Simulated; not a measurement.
# Equation of state of LiF from a dense series

```xyz
2
Lattice="0.0000 2.0140 2.0140 2.0140 0.0000 2.0140 2.0140 2.0140 0.0000" Properties=species:S:1:pos:R:3 pbc="T T T"
Li    0.0000    0.0000    0.0000
F     2.0140    2.0140    2.0140
```

Atoms are numbered in the order listed.

The cell is COD entry 1010990, as deposited and not checked against the literature; nothing was relaxed.

Theory: DFT, PBE, all-electron LAPW, scalar-relativistic.

Numerical set-up: a Γ-centred 10×10×10 k mesh, Fermi–Dirac smearing of 0.03 eV, basis error target 1 meV/atom, no spin polarisation.

The cell is scaled evenly. Fractional coordinates are held (clamped ions).

```json
{"V (Å³/atom)": "7.679", "P (GPa)": "7.30"}
{"V (Å³/atom)": "7.761", "P (GPa)": "6.30"}
{"V (Å³/atom)": "7.842", "P (GPa)": "5.36"}
{"V (Å³/atom)": "7.965", "P (GPa)": "4.02"}
{"V (Å³/atom)": "8.006", "P (GPa)": "3.60"}
{"V (Å³/atom)": "8.087", "P (GPa)": "2.79"}
{"V (Å³/atom)": "8.169", "P (GPa)": "2.02"}
{"V (Å³/atom)": "8.251", "P (GPa)": "1.28"}
{"V (Å³/atom)": "8.333", "P (GPa)": "0.58"}
{"V (Å³/atom)": "8.373", "P (GPa)": "0.25"}
{"V (Å³/atom)": "8.496", "P (GPa)": "-0.71"}
{"V (Å³/atom)": "8.659", "P (GPa)": "-1.88"}
```

Q: Fit a third-order Birch–Murnaghan curve to the pressures.

A: P = (3B0/2)(y^(7/2) − y^(5/2))[1 + (3/4)(B0′ − 4)(y − 1)] with y = (V0/V)^(2/3) fits within 0.01 GPa for V0 = 8.404 Å³/atom, B0 = 67.0 GPa and B0′ = 4.18.

Q: Predict the pressure at the withheld volume, 8.578 Å³/atom.

A: There y = 0.9865, so the fit gives -1.31 GPa; the run gave -1.31 GPa.

Time and hardware: 13 timed runs behind this (inputs of 2 atoms) took 2.6 to 4.5 s of wall time each (median 3.4 s), on one thread of Intel Xeon Platinum 8488C (Sapphire Rapids), where recorded. Launch command of the longest: `dft run input.yaml --threads 1 --pin off --max-ram 3072MiB --backend cpu --events-out ev --progress --plain --runs-dir out`. Some hosts were shared, and the program was a development build.
